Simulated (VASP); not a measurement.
# TiNi (Pm-3m) in VASP: settings compared

The runs below take TiNi through relaxation of cell and atoms, single point, with PBEsol, PBE.

All numbers are computed with VASP 6.6.1; they aren't measurements. Logs are shortened: lines on timing, memory, paths and dates and some standing lists are left out, and cuts for length are marked.

## Step 1: The crystal as given

It takes space group Pm-3m (No. 221, cubic). The conventional cell has a = 2.988 Å, b = 2.988 Å, c = 2.988 Å, α = 90.00°, β = 90.00°, γ = 90.00°. Around Ni (site symmetry m-3m) lie 8 Ti at 2.59 Å. Around Ti (site symmetry m-3m) lie 8 Ni at 2.59 Å.

The cell comes from a database or a generator and needn't be the stable form of this composition.

## Step 2: Relaxation of cell and atoms, PBEsol, collinear spin, ferromagnetic start

INCAR reads:

```
PREC = Accurate
ENCUT = 600
EDIFF = 1E-6
ISMEAR = -1
SIGMA = 0.05
LREAL = F
LASPH = T
NELM = 150
ALGO = Normal
ISIF = 3
LWAVE = F
LCHARG = F
ISPIN = 2
MAGMOM = 1 1
LORBIT = 11
LMAXMIX = 4
GGA = PS
IBRION = 2
NSW = 40
EDIFFG = -0.01
```

KPOINTS reads:

```
regular mesh
0
Gamma
  8 8 8
```

POSCAR reads:

```
TiNi
1.0
    2.9880661300      0.0000000000      0.0000000000
    0.0000000000      2.9880661300      0.0000000000
    0.0000000000      0.0000000000      2.9880661300
Ni Ti
1 1
Direct
    0.0000000000      0.0000000000      0.0000000000
    0.5000000000      0.5000000000      0.5000000000
```

Potentials or basis: VASP PAW PBE potentials, release 64 (Ni, Ti_sv).

The run is started by

```
$ cat potpaw_PBE.64/Ni/POTCAR potpaw_PBE.64/Ti_sv/POTCAR > POTCAR
$ mpirun -np 1 vasp_std > vasp.out
```

OUTCAR:

```text
PREC = Accurate
   ENCUT = 600
   EDIFF = 1E-6
   ISMEAR = -1
   LREAL = F
   LASPH = T
   NELM = 150
   ISIF = 3
   ISPIN = 2
   LORBIT = 11
   GGA = PS
   IBRION = 2
   NSW = 40
   EDIFFG = -0.01

 ion  position               nearest neighbor table
   1  0.000  0.000  0.000-   2 2.59   2 2.59   2 2.59   2 2.59   2 2.59   2 2.59   2 2.59   2 2.59

   2  0.500  0.500  0.500-   1 2.59   1 2.59   1 2.59   1 2.59   1 2.59   1 2.59   1 2.59   1 2.59

  LATTYP: Found a simple cubic cell.
 ALAT       =     2.9880661300

  Lattice vectors:

 A1 = (   2.9880661300,   0.0000000000,   0.0000000000)
 A2 = (   0.0000000000,   2.9880661300,   0.0000000000)
 A3 = (   0.0000000000,   0.0000000000,   2.9880661300)

Analysis of symmetry for initial positions (statically):
=====================================================================
 Subroutine PRICEL returns:
 Original cell was already a primitive cell.

 Routine SETGRP: Setting up the symmetry group for a
 simple cubic supercell.

 Subroutine GETGRP returns: Found 48 space group operations
 (whereof 48 operations were pure point group operations)
 out of a pool of 48 trial point group operations.

The static configuration has the point symmetry O_h .

Analysis of symmetry for dynamics (positions and initial velocities):
=====================================================================
 Subroutine PRICEL returns:
 Original cell was already a primitive cell.

 Routine SETGRP: Setting up the symmetry group for a
 simple cubic supercell.

 Subroutine GETGRP returns: Found 48 space group operations
 (whereof 48 operations were pure point group operations)
 out of a pool of 48 trial point group operations.

The dynamic configuration has the point symmetry O_h .

Analysis of structural, dynamic, and magnetic symmetry:
=====================================================================
 Subroutine PRICEL returns:
 Original cell was already a primitive cell.

 Routine SETGRP: Setting up the symmetry group for a
 simple cubic supercell.

 Subroutine GETGRP returns: Found 48 space group operations
 (whereof 48 operations were pure point group operations)
 out of a pool of 48 trial point group operations.

The overall configuration has the point symmetry O_h .

 Subroutine INISYM returns: Found 48 space group operations
 (whereof 48 operations are pure point group operations),
 and found     1 'primitive' translations

----------------------------------------------------------------------------------------

                                     Primitive cell

  volume of cell :      26.6791

  direct lattice vectors                    reciprocal lattice vectors
     2.988066130  0.000000000  0.000000000     0.334664615  0.000000000  0.000000000
     0.000000000  2.988066130  0.000000000     0.000000000  0.334664615  0.000000000
     0.000000000  0.000000000  2.988066130     0.000000000  0.000000000  0.334664615

  length of vectors
     2.988066130  2.988066130  2.988066130     0.334664615  0.334664615  0.334664615

  position of ions in fractional coordinates (direct lattice)
     0.000000000  0.000000000  0.000000000
     0.500000000  0.500000000  0.500000000

  ion indices of the primitive-cell ions
   primitive index   ion index
                 1           1
                 2           2

----------------------------------------------------------------------------------------

 KPOINTS: regular mesh

Automatic generation of k-mesh.
 Grid dimensions read from file:
 generate k-points for:    8    8    8

 Generating k-lattice:

  Cartesian coordinates                     Fractional coordinates (reciprocal lattice)
     0.041833077  0.000000000  0.000000000     0.125000000  0.000000000  0.000000000
     0.000000000  0.041833077  0.000000000     0.000000000  0.125000000  0.000000000
     0.000000000  0.000000000  0.041833077     0.000000000  0.000000000  0.125000000

  Length of vectors
     0.041833077  0.041833077  0.041833077

  Shift w.r.t. Gamma in fractional coordinates (k-lattice)
     0.000000000  0.000000000  0.000000000

 Subroutine IBZKPT returns following result:
 ===========================================

 Found     35 irreducible k-points:

 Following reciprocal coordinates:
            Coordinates               Weight
  0.000000  0.000000  0.000000      1.000000
  0.125000  0.000000  0.000000      6.000000
  0.250000  0.000000  0.000000      6.000000
  0.375000  0.000000  0.000000      6.000000
  0.500000  0.000000  0.000000      3.000000
  0.125000  0.125000  0.000000     12.000000
[... 16 lines left out ...]
  0.375000  0.375000  0.125000     24.000000
  0.500000  0.375000  0.125000     24.000000
 [... further k-points ...]
   k-points           NKPTS =     35   k-points in BZ     NKDIM =     35   number of bands    NBANDS=     16
   number of dos      NEDOS =    301   number of ions     NIONS =      2
   total plane-waves  NPLWV =  13824
   dimension x,y,z NGX =    24 NGY =   24 NGZ =   24
   dimension x,y,z NGXF=    48 NGYF=   48 NGZF=   48
   ions per type =               1   1
   NGX,Y,Z   is equivalent  to a cutoff of  13.35, 13.35, 13.35 a.u.
   NGXF,Y,Z  is equivalent  to a cutoff of  26.71, 26.71, 26.71 a.u.
 SYSTEM =  unknown system
   PREC   = accura    normal or accurate (medium, high low for compatibility)
   ISTART =      0    job   : 0-new  1-cont  2-samecut
   ICHARG =      2    charge: 1-file 2-atom 10-const
   ISPIN  =      2    spin polarized calculation?
   LNONCOLLINEAR =      F non collinear calculations
   LSORBIT =      F    spin-orbit coupling
   LASPH  =      T    aspherical Exc in radial PAW
   ENCUT  =  600.0 eV  44.10 Ry    6.64 a.u.   5.97  5.97  5.97*2*pi/ulx,y,z
   NELM   =    150;   NELMIN=  2; NELMDL= -5     # of ELM steps
   EDIFF  = 0.1E-05   stopping-criterion for ELM
   LREAL  =      F    real-space projection
   EDIFFG = -.1E-01   stopping-criterion for IOM
   NSW    =     40    number of steps for IOM
   IBRION =      2    ionic relax: 0-MD 1-quasi-New 2-CG
   NFREE  =      1    steps in history (QN), initial steepest desc. (CG)
   ISIF   =      3    stress and relaxation
   ISYM   =      2    0-nonsym 1-usesym 2-fastsym
   POTIM  = 0.5000    time-step for ionic-motion
   TEBEG  =    0.0;   TEEND  =   0.0 temperature during run
   PSTRESS=    0.0 pullay stress
   NELECT =      22.0000    total number of electrons
   NUPDOWN=      -1.0000    fix difference up-down
   EMIN   =  10.00;   EMAX   =-10.00  energy-range for DOS
   EFERMI =   0.00;   METHOD = LEGACY
   ISMEAR =    -1;   SIGMA  =   0.05  broadening in eV -4-tet -1-fermi 0-gaus
   EFERMI_NEDOS =   21; number of points for ismear=-14 and -15
   IALGO  =     38    algorithm
   IMIX   =      4    mixing-type and parameters
     AMIX     =   0.40;   BMIX     =  1.00
     AMIX_MAG =   1.60;   BMIX_MAG =  1.00
  volume/ion in A,a.u.               =      13.34        90.02
  Fermi-wavevector in a.u.,A,eV,Ry     =   1.535178  2.901067 32.065840  2.356773
  Thomas-Fermi vector in A             =   2.642003
   LORBIT       =     11    0 simple, 1 ext, 2 COOP (PROOUT), +10 PAW based schemes
   GGA     = PS    functional components
   LHFCALC =     F    Hartree Fock is set to
   AEXX    =    0.0000 exact exchange contribution
   IVDW    =     0    specifies the selected vdW correction
   LEPSILON=     F    determine dielectric tensor
   LRPA    =     F    only Hartree local field effects (RPA)
 conjugate gradient relaxation of ions
 spin polarized calculation
  energy-cutoff  :      600.00
  volume of cell :       26.68
 maximum number of plane-waves:       912
 NGX is ok and might be reduce to    24
   NGX = 11   NGY = 11   NGZ = 11

--------------------------------------- Ionic step        1  -------------------------------------------

 number of electron      21.9999986 magnetization      -0.0060594

 number of electron      21.9999986 magnetization       0.0003123

 Free energy of the ion-electron system (eV)
  ---------------------------------------------------
  ext. energy  EPLUGINS =         0.00000000
  ---------------------------------------------------
  free energy    TOTEN  =       -15.20944908 eV

  energy without entropy =      -15.18828204  energy(sigma->0) =      -15.19886556

------------------------ aborting loop because EDIFF is reached ----------------------------------------

  FORCE on cell =-STRESS in cart. coord.  units (eV):
  Direction    XX          YY          ZZ          XY          YZ          ZX
  --------------------------------------------------------------------------------------
  -------------------------------------------------------------------------------------
  Total       -0.5664182     -0.5664182     -0.5664182     -0.0000000     -0.0000000     -0.0000000
  in kB      -34.0155231    -34.0155231    -34.0155231     -0.0000000     -0.0000000     -0.0000000
  external PRESSURE =     -34.0155231 kB  Pullay stress =       0.0000000 kB
[... 61 lines left out ...]
--------------------------------------- Ionic step        3  -------------------------------------------

 number of electron      21.9999984 magnetization      -0.0000019

 number of electron      21.9999984 magnetization       0.0000007

 Free energy of the ion-electron system (eV)
  ---------------------------------------------------
  ext. energy  EPLUGINS =         0.00000000
  ---------------------------------------------------
  free energy    TOTEN  =       -15.21382517 eV

  energy without entropy =      -15.19257546  energy(sigma->0) =      -15.20320031

 E-fermi :   9.6267     XC(G=0): -12.7579

 val. band max:        9.5991073739   @ k =   0.3750   0.0000   0.0000
 cond. band min:       9.6404095200   @ k =   0.2500   0.0000   0.0000
 fundamental gap:      0.0413021461
 Fermi energy:         9.6266890115

 spin component 1

 k-point     1 :       0.0000    0.0000    0.0000
  band No.  band energies     occupation
      1     -47.2408      1.00000
      2     -23.4285      1.00000
      3     -23.4285      1.00000
      4     -23.4285      1.00000
      5       1.7797      1.00000
      6       5.6976      1.00000
[... 8 lines left out ...]
     15      12.3441      0.00000
     16      18.4804      0.00000
[... 422 lines left out ...]
      2     -23.7002      1.00000
      3     -23.6510      1.00000
      4     -23.4221      1.00000
      5       5.4212      1.00000
      6       5.9423      1.00000
[... 8 lines left out ...]
     15      12.7575      0.00000
     16      13.4997      0.00000

 [... further k-points ...]

 spin component 2

 k-point     1 :       0.0000    0.0000    0.0000
  band No.  band energies     occupation
      1     -47.2408      1.00000
      2     -23.4285      1.00000
      3     -23.4285      1.00000
      4     -23.4285      1.00000
      5       1.7797      1.00000
      6       5.6976      1.00000
[... 8 lines left out ...]
     15      12.3441      0.00000
     16      18.4804      0.00000
[... 466 lines left out ...]
  FREE ENERGIE OF THE ION-ELECTRON SYSTEM (eV)
  ---------------------------------------------------
  free  energy   TOTEN  =       -15.2138251695 eV

  energy  without entropy=      -15.1925754564  energy(sigma->0) =      -15.20320031

 reached required accuracy - stopping structural energy minimisation

 total charge

# of ion       s       p       d       tot
------------------------------------------
    1        0.595   0.495   8.325   9.414
    2        2.247   6.175   1.863  10.285
--------------------------------------------------
tot          2.841   6.669  10.189  19.699

 magnetization (x)

# of ion       s       p       d       tot
------------------------------------------
    1        0.000  -0.000   0.000   0.000
    2       -0.000  -0.000  -0.000  -0.000
--------------------------------------------------
tot         -0.000  -0.000  -0.000  -0.000
```

Wall time 53 s (1 thread of Intel Xeon Platinum 8259CL at 2.50GHz (Skylake/Cascade Lake), shared host); peak memory 0.17 GiB.

Results:

```
Free energy                                           : -15.2138 eV
Relaxed volume                                        : 13.11 Å³/atom
Relaxed cell                                          : a = 2.971 Å, b = 2.971 Å, c = 2.971 Å, α = 90.00°, β = 90.00°, γ = 90.00°
Space group after relaxing (to 0.05 Å)                : Pm-3m (No. 221)
Energy gained by relaxing                             : 2.2 meV/atom
Ionic steps                                           : 3
Pressure after relaxing                               : -0.1 GPa
Band gap on the k mesh                                : none (metal or under the smearing width)
Net moment                                            : 0.00 μB per cell
Valence electrons inside the program's atomic spheres : Ni 9.41; Ti 10.29
```

The path:
```tsv
step	energy change (eV)	largest force (eV/Å)	pressure (GPa)	volume (Å³)
1	0.0000	0.0000	-3.40	26.68
2	0.0037	0.0000	4.33	25.60
3	-0.0044	0.0000	-0.10	26.23
```

Final structure:
```
CELL_PARAMETERS angstrom
2.97102 0.00000 0.00000
0.00000 2.97102 0.00000
0.00000 0.00000 2.97102
ATOMIC_POSITIONS crystal
Ni 0.00000 0.00000 0.00000
Ti 0.50000 0.50000 0.50000
```

Levels at points of the mesh, in eV from the Fermi level:
Spin up:
```csv
k point,band 7,band 8,band 9,band 10,band 11,band 12,band 13,band 14,band 15,band 16
"(0.00, 0.00, 0.00)",-3.93,-1.97,-1.97,-1.97,0.51,0.51,2.72,2.72,2.72,8.85
"(0.50, 0.00, 0.00)",-2.76,-2.08,-2.08,-1.66,-0.72,-0.54,0.70,0.70,2.34,3.96
"(0.50, 0.50, 0.00)",-2.76,-2.76,-1.25,-0.69,0.57,0.57,0.99,2.41,2.41,3.19
"(0.50, 0.50, 0.50)",-2.81,-2.15,-2.15,-2.15,-1.22,-1.22,3.26,3.26,6.39,8.19
```
Spin down:
```
           k point  band 8  band 9  band 10  band 11  band 12  band 13  band 14  band 15
(0.00, 0.00, 0.00)   -1.97   -1.97    -1.97     0.51     0.51     2.72     2.72     2.72
(0.50, 0.00, 0.00)   -2.08   -2.08    -1.66    -0.72    -0.54     0.70     0.70     2.34
(0.50, 0.50, 0.00)   -2.76   -1.25    -0.69     0.57     0.57     0.99     2.41     2.41
(0.50, 0.50, 0.50)   -2.15   -2.15    -2.15    -1.22    -1.22     3.26     3.26     6.39
```

Caveat: the PAW data sets were made with another functional, which shifts forces and pressure a little.

## Step 3: Single point, PBE, collinear spin, ferromagnetic start

INCAR reads:

```
PREC     = Accurate       # precision mode
ENCUT    = 520            # plane-wave cutoff, eV
EDIFF    = 1E-6           # SCF threshold, eV
ISMEAR   = -1             # smearing method
SIGMA    = 0.05           # smearing width, eV
LREAL    = F              # projectors in reciprocal space
LASPH    = T              # aspherical terms in the spheres
NELM     = 120            # most SCF steps
ALGO     = Normal         # electronic algorithm
ISIF     = 2              # what is computed and relaxed
LWAVE    = F              # write WAVECAR
LCHARG   = F              # write CHGCAR
ISPIN    = 2              # spin polarisation
MAGMOM   = 2.5 2.5        # initial moments
LORBIT   = 11             # projections on sites
LMAXMIX  = 4              # l up to which the mixer works
GGA      = PE             # functional
```

KPOINTS reads:

```
Automatic mesh
0
Gamma
  9 9 9
```

POSCAR is that of step 2.

Potentials or basis: VASP PAW PBE potentials, release 64 (Ni, Ti_sv).

The run is started by

```
$ cat potpaw_PBE.64/Ni/POTCAR potpaw_PBE.64/Ti_sv/POTCAR > POTCAR
$ mpirun -np 1 vasp_std > vasp.out
```

It took 25 s on 1 thread of Intel Xeon Platinum 8375C at 2.90GHz (Ice Lake), shared host; peak memory 0.16 GiB.

The run converged. Its results:

```
Free energy                                           : -14.0175 eV
Pressure                                              : 3.6 GPa
Band gap on the k mesh                                : none (metal or under the smearing width)
Net moment                                            : 0.00 μB per cell
Valence electrons inside the program's atomic spheres : Ni 9.38; Ti 10.27
```

Levels at points of the mesh, in eV from the Fermi level:
Spin up:
```tsv
k point	band 7	band 8	band 9	band 10	band 11	band 12	band 13	band 14	band 15	band 16
(0.00, 0.00, 0.00)	-3.92	-2.02	-2.02	-2.02	0.43	0.43	2.58	2.58	2.58	8.68
```
Spin down:
| k point | band 9 | band 10 | band 11 | band 12 | band 13 | band 14 |
| --- | --- | --- | --- | --- | --- | --- |
| (0.00, 0.00, 0.00) | -2.02 | -2.02 | 0.43 | 0.43 | 2.58 | 2.58 |

Caveat: the starting moments collapsed, and a magnetic state may lie lower.

## Step 4: Single point, PBE, collinear spin, ferromagnetic start

INCAR reads:

```
  PREC = Accurate
  ENCUT = 520
  EDIFF = 1E-6
  ISMEAR = 0
  SIGMA = 0.02
  LREAL = F
  LASPH = T
  NELM = 120
  ALGO = Normal
  ISIF = 2
  LWAVE = F
  LCHARG = F
  ISPIN = 2
  MAGMOM = 1 1
  LORBIT = 11
  LMAXMIX = 4
  GGA = PE
```

KPOINTS is that of step 3.

POSCAR reads:

```
TiNi
2.9881
    0.999988665038      0.000000000000      0.000000000000
    0.000000000000      0.999988665038      0.000000000000
    0.000000000000      0.000000000000      0.999988665038
Ni Ti
1 1
Direct
    0.0000000000      0.0000000000      0.0000000000
    0.5000000000      0.5000000000      0.5000000000
```

Potentials or basis: VASP PAW PBE potentials, release 64 (Ni_pv, Ti_pv).

The run is started by

```
$ cat potpaw_PBE.64/Ni_pv/POTCAR potpaw_PBE.64/Ti_pv/POTCAR > POTCAR
$ mpirun -np 1 vasp_std > vasp.out
```

Run time: 13 s. Hardware: 1 thread of Intel Xeon 6975P-C (Granite Rapids), shared host; peak memory 0.16 GiB.

Results (log left out):

* Free energy: -13.9884 eV
* Pressure: 2.9 GPa
* Band gap on the k mesh: none (metal or under the smearing width)
* Net moment: 0.35 μB per cell
* Site moments: Ni +0.14; Ti +0.16 μB
* Valence electrons inside the program's atomic spheres: Ni 14.58; Ti 8.63

Levels at points of the mesh, in eV from the Fermi level:
Spin up:
```csv
k point,band 10,band 11,band 12,band 13,band 14,band 15,band 16,band 17
"(0.00, 0.00, 0.00)",-2.04,-2.04,-2.04,0.35,0.35,2.51,2.51,2.51
```
Spin down:
```tsv
k point	band 8	band 9	band 10	band 11	band 12	band 13	band 14	band 15	band 16	band 17
(0.00, 0.00, 0.00)	-3.82	-3.82	-1.95	-1.95	-1.95	0.54	0.54	2.65	2.65	2.65
```
